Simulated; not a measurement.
## Al2O3 with Ge replacing Al: do the settings matter for the field gradients?

This input was run with an electronic-structure code:

```yaml
crystal:
  lattice:
    - [-4.7605, -2.7484759565, 4.3318666667]
    - [4.7605, -2.7484759565, 4.3318666667]
    - [0.0, 5.4969519129, 4.3318666667]
  atoms:
    - { symbol: Ge, position: [0.35216, 0.35216, 0.35216], spin: 1.0 }
    - { symbol: Al, position: [0.85216, 0.85216, 0.35216] }
    - { symbol: Al, position: [0.85216, 0.35216, 0.85216] }
    - { symbol: Al, position: [0.35216, 0.85216, 0.85216] }
    - { symbol: Al, position: [0.14784, 0.14784, 0.14784] }
    - { symbol: Al, position: [0.64784, 0.64784, 0.14784] }
    - { symbol: Al, position: [0.64784, 0.14784, 0.64784] }
    - { symbol: Al, position: [0.14784, 0.64784, 0.64784] }
    - { symbol: Al, position: [0.64784, 0.64784, 0.64784] }
    - { symbol: Al, position: [0.14784, 0.14784, 0.64784] }
    - { symbol: Al, position: [0.14784, 0.64784, 0.14784] }
    - { symbol: Al, position: [0.64784, 0.14784, 0.14784] }
    - { symbol: Al, position: [0.85216, 0.85216, 0.85216] }
    - { symbol: Al, position: [0.35216, 0.35216, 0.85216] }
    - { symbol: Al, position: [0.35216, 0.85216, 0.35216] }
    - { symbol: Al, position: [0.85216, 0.35216, 0.35216] }
    - { symbol: O, position: [0.59666, 0.40334, 0.75] }
    - { symbol: O, position: [0.09666, 0.90334, 0.75] }
    - { symbol: O, position: [0.09666, 0.40334, 0.25] }
    - { symbol: O, position: [0.59666, 0.90334, 0.25] }
    - { symbol: O, position: [0.75, 0.59666, 0.40334] }
    - { symbol: O, position: [0.25, 0.09666, 0.40334] }
    - { symbol: O, position: [0.25, 0.59666, 0.90334] }
    - { symbol: O, position: [0.75, 0.09666, 0.90334] }
    - { symbol: O, position: [0.40334, 0.75, 0.59666] }
    - { symbol: O, position: [0.90334, 0.25, 0.59666] }
    - { symbol: O, position: [0.90334, 0.75, 0.09666] }
    - { symbol: O, position: [0.40334, 0.25, 0.09666] }
    - { symbol: O, position: [0.40334, 0.59666, 0.25] }
    - { symbol: O, position: [0.90334, 0.09666, 0.25] }
    - { symbol: O, position: [0.90334, 0.59666, 0.75] }
    - { symbol: O, position: [0.40334, 0.09666, 0.75] }
    - { symbol: O, position: [0.25, 0.40334, 0.59666] }
    - { symbol: O, position: [0.75, 0.90334, 0.59666] }
    - { symbol: O, position: [0.75, 0.40334, 0.09666] }
    - { symbol: O, position: [0.25, 0.90334, 0.09666] }
    - { symbol: O, position: [0.59666, 0.25, 0.40334] }
    - { symbol: O, position: [0.09666, 0.75, 0.40334] }
    - { symbol: O, position: [0.09666, 0.25, 0.90334] }
    - { symbol: O, position: [0.59666, 0.75, 0.90334] }
magnetization:
  spin_polarized: true
kpoints:
  mp_grid: { grid: [3, 3, 3] }
scf:
  occupations: { method: fermi_dirac, width: 0.01 }
hamiltonian:
  xc: pbe
  pseudopotentials: { kind: paw }
output:
  forces: true
  stress: true
  populations: true
  efg:
    quadrupole_moments_barn: { Ge: -0.196, Al: 0.1466, O: -0.02558 }
    contact_densities: true
total_charge: -1
```

```sh
dft run input.yaml --threads 1 --pin off --max-ram 3072MiB --backend cpu --events-out ev --progress --plain --runs-dir out
```

It converged. Of its output the block on the nuclei alone is shown, without the SCF iterations, energies, forces and stress (one atom of each set, the first 14 sets):

```
--- PAW observables at the nuclei: V_zz in 10²¹ V/m², potentials from the cell's mean, atoms counted from 1 ---
  atom   1  Ge V_zz =    +1.581343   η = 0.0000   by run symmetry: allowed   C_q = -7.4944 MHz
            electrostatic potential = -4326.262193 V   contact ρ = 210318.588249 e/Å³   contact ρ_s (e/Å³): all electrons -0.000116, valence -0.000113
  atom   2  Al V_zz =    +0.579506   η = 0.2024   by run symmetry: allowed   C_q = +2.0542 MHz
            electrostatic potential = -1231.730509 V   contact ρ = 10078.905443 e/Å³   contact ρ_s (e/Å³): all electrons +0.000001, valence +0.000001
  atom   5  Al V_zz =    +0.543860   η = 0.0000   by run symmetry: allowed   C_q = +1.9279 MHz
            electrostatic potential = -1231.900064 V   contact ρ = 10078.882490 e/Å³   contact ρ_s (e/Å³): all electrons +0.000000, valence +0.000000
  atom   6  Al V_zz =    +0.651646   η = 0.5949   by run symmetry: allowed   C_q = +2.3099 MHz
            electrostatic potential = -1231.849536 V   contact ρ = 10079.074689 e/Å³   contact ρ_s (e/Å³): all electrons +0.000001, valence +0.000001
  atom   9  Al V_zz =    +0.569971   η = 0.0000   by run symmetry: allowed   C_q = +2.0204 MHz
            electrostatic potential = -1231.710754 V   contact ρ = 10078.995276 e/Å³   contact ρ_s (e/Å³): all electrons +0.000001, valence +0.000001
  atom  10  Al V_zz =    +0.558962   η = 0.2213   by run symmetry: allowed   C_q = +1.9814 MHz
            electrostatic potential = -1231.844246 V   contact ρ = 10078.935219 e/Å³   contact ρ_s (e/Å³): all electrons +0.000001, valence +0.000001
  atom  13  Al V_zz =    +0.522416   η = 0.0000   by run symmetry: allowed   C_q = +1.8518 MHz
            electrostatic potential = -1231.661057 V   contact ρ = 10078.911301 e/Å³   contact ρ_s (e/Å³): all electrons +0.000001, valence +0.000001
  atom  14  Al V_zz =    -0.817176   η = 0.8527   by run symmetry: allowed   C_q = -2.8967 MHz
            electrostatic potential = -1232.058782 V   contact ρ = 10079.402720 e/Å³   contact ρ_s (e/Å³): all electrons +0.000001, valence +0.000001
  atom  17  O  V_zz =    -3.989194   η = 0.4724   by run symmetry: allowed   C_q = +2.4674 MHz
            electrostatic potential = -625.769896 V   contact ρ = 2154.794482 e/Å³   contact ρ_s (e/Å³): all electrons +0.000002, valence +0.000002
  atom  18  O  V_zz =    -3.938987   η = 0.4951   by run symmetry: allowed   C_q = +2.4363 MHz
            electrostatic potential = -625.707852 V   contact ρ = 2154.761568 e/Å³   contact ρ_s (e/Å³): all electrons +0.000002, valence +0.000002
  atom  19  O  V_zz =    -3.873003   η = 0.5621   by run symmetry: allowed   C_q = +2.3955 MHz
            electrostatic potential = -626.375825 V   contact ρ = 2156.725434 e/Å³   contact ρ_s (e/Å³): all electrons +0.000003, valence +0.000003
  atom  20  O  V_zz =    -3.633299   η = 0.4455   by run symmetry: allowed   C_q = +2.2473 MHz
            electrostatic potential = -625.857703 V   contact ρ = 2154.977934 e/Å³   contact ρ_s (e/Å³): all electrons +0.000002, valence +0.000002
  atom  29  O  V_zz =    -3.713506   η = 0.5573   by run symmetry: allowed   C_q = +2.2969 MHz
            electrostatic potential = -626.538352 V   contact ρ = 2157.914563 e/Å³   contact ρ_s (e/Å³): all electrons +0.000002, valence +0.000002
  atom  30  O  V_zz =    -3.744121   η = 0.5470   by run symmetry: allowed   C_q = +2.3158 MHz
            electrostatic potential = -625.892464 V   contact ρ = 2155.043727 e/Å³   contact ρ_s (e/Å³): all electrons +0.000002, valence +0.000002
```

Q: Can these gradients be trusted, and how do they compare with a run on standard settings?

A: Only as results of these settings. Against the standard input the change is `total_charge`: not typed → -1. A site carries the number of its first atom; V_zz in 10²¹ V/m².

```tsv
site	atom	V_zz standard	η standard	V_zz here	η here
Ge	1	1.65	0.00	1.58	0.00
Al2	2	0.57	0.05	0.58	0.20
Al6	6	0.58	0.22	0.65	0.59
Al14	14	0.62	0.31	-0.82	0.85
O17	17	-3.83	0.51	-3.99	0.47
O18	18	-3.88	0.51	-3.94	0.50
O19	19	-3.89	0.43	-3.87	0.56
O20	20	-3.91	0.49	-3.63	0.45
O29	29	-4.48	0.76	-3.71	0.56
O30	30	-3.92	0.49	-3.74	0.55
O31	31	-3.87	0.51	-3.78	0.58
O32	32	-3.84	0.51	-4.20	0.49
```

The largest change of V_zz along a kept axis is on O29, from -4.48 to -3.71. In per cent, |V_zz| changes by -17 to +9 on O (all sites that start above 2). Where |V_zz| stays above 0.1 and the axes keep their order, η moves most on Al6, from 0.22 to 0.59. On Al14 the largest principal value lies along another axis in the second run, so the two V_zz can't be compared directly. The table leaves out 4 of the 16 sites, with |V_zz| up to 0.64; their tensors move by 0.15 at most along any direction. The statements above cover all sites. The changed cell holds a charge of -1 on a uniform background, so it isn't the same centre. At these positions the changed run has forces up to 5.0 eV/Å, so its atoms aren't at their own equilibrium. The changed run opens a gap. The absolute magnetisation of the cell goes from 1.0 to 0.0 μB. SCF iterations: 15 and 14. New warnings: seeded moment not kept.

On the reference run: The defect repeats with the cell of 40 atoms, so it feels its images: sites between two images don't show the values beside a lone defect, and zeros or small values of η there can come from the images' arrangement. Al and O carry a gradient in the pure host already, so the values there aren't the defect's effect alone. The defect cell has no gap above 0.1 eV on its mesh, so the values can hang on the smearing and the k-mesh. The cell keeps the host's lattice, where the PBE pressure is 14 GPa. The run lost most of its start moments on Ge; a state with other moments may lie lower. The neighbours have not yet relaxed around the defect (largest force 2.9 eV/Å), so a real crystal will differ.

Of two timed runs behind this (inputs of 40 atoms), the shorter needed 2.6 min of wall time and the longer 3.3 min, on one thread of Arm Neoverse V1. The machines were shared, so the times are rough. The program was a development build.
